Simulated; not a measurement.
# Eu: the effect of target pressure

The system is Eu.

```
CELL_PARAMETERS angstrom
-2.30300 2.30300 2.30300
2.30300 -2.30300 2.30300
2.30300 2.30300 -2.30300
ATOMIC_POSITIONS crystal
Eu 0.00000 0.00000 0.00000
```

Alike in all runs:

- Program: an electronic-structure code
- Task: relaxation of cell and atoms
- Functional: r2SCAN
- Potentials or basis: built-in PAW
- Cutoff: 500 eV (not typed: the program's choice for these potentials)
- k mesh: 8 × 8 × 8
- Occupations: fermi-dirac, width 0.05 eV
- Spin: collinear spin, ferromagnetic start
- Starting moments: [7.0] μB

Each run relaxes the cell or the atoms first.

| target pressure | relaxed volume (Å³/atom) | moment (μB) |
| --- | --- | --- |
| 0 GPa | 44.11 | 7.82 |
| 2 GPa | 38.91 | 7.93 |
| 5 GPa | 34.09 | 7.85 |
| 10 GPa | 29.04 | 7.91 |
| 20 GPa | 23.63 | 7.53 |
| 30 GPa | ? | ? |

**Question.** What does the run with target pressure 30 GPa give?

**Answer.** Relaxed volume 20.97 Å³/atom; moment 7.56 μB.

Worked out: In Murnaghan's law V^(-B') rises as a straight line in P. The other rows fit best with B' = 2.4, V0 = 44.17 Å³/atom and B0 = 14 GPa, which gives 20.62 Å³/atom at 30 GPa, against the run's 20.97. A parabola through the other rows of the moment, of slope -0.095 μB per GPa there, extrapolates to 6.78 μB, against the run's 7.56.

Caveats: the magnetic or orbital state may not be the lowest; the plane-wave basis is chosen anew once the cell has moved, so the energies of steps on either side of that aren't comparable; the PAW data sets come from PBE, with cores solved anew for the run's functional, which leaves a small shift of forces and pressure; the volume moved by over 15 % (some runs).

Runs at the PBE level aren't shown here.

Time and hardware: 6 timed runs behind this (r2SCAN cell relaxation) needed 27 to 49 s of wall time each (median 41 s), on 2 threads of Arm Neoverse V1. Launch command: `dft run input.yaml --threads 2 --pin off --max-ram 5632MiB --backend cpu --events-out ev --progress --plain --runs-dir out`. The hosts were shared with other jobs. The program was a development build.
